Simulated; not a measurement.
TiAu:

```
Au Ti
1.0
     3.25400    0.00000    0.00000
     0.00000    3.25400    0.00000
     0.00000    0.00000    3.25400
Au Ti
1 1
Direct
  0.00000 0.00000 0.00000
  0.50000 0.50000 0.50000
```

Measurements of this composition are mostly on another form, of space group No. 51.

Program: an electronic-structure code. Alike in all runs: task projected density of states; potentials or basis built-in PAW; no spin polarisation; cell as given; k mesh 5 × 5 × 5; cutoff (eV) 420; smearing fermi-dirac 0.05 eV; the mesh is coarse, so values aren't converged.

Task: Order these runs on this cell by their pressure, lowest first.
A. level PBEsol
B. level LDA
C. level PBE0

Result: B (-9.3 GPa), A (-5.1 GPa), C (-2.9 GPa).

Caveats: all runs use coarse meshes; the PAW data sets come from PBE, with cores solved anew for the run's functional, which leaves a small shift of forces and pressure; the density of states is complete only up to the lowest level of the last band computed; the thresholds are loose for stress (some runs).

Time and hardware: 3 timed runs behind this (inputs of 2 atoms) took 1.2 to 18 s of wall time each, on 2 threads of Arm Neoverse V1. The hosts were shared, so the times are rough. The program was a development build.
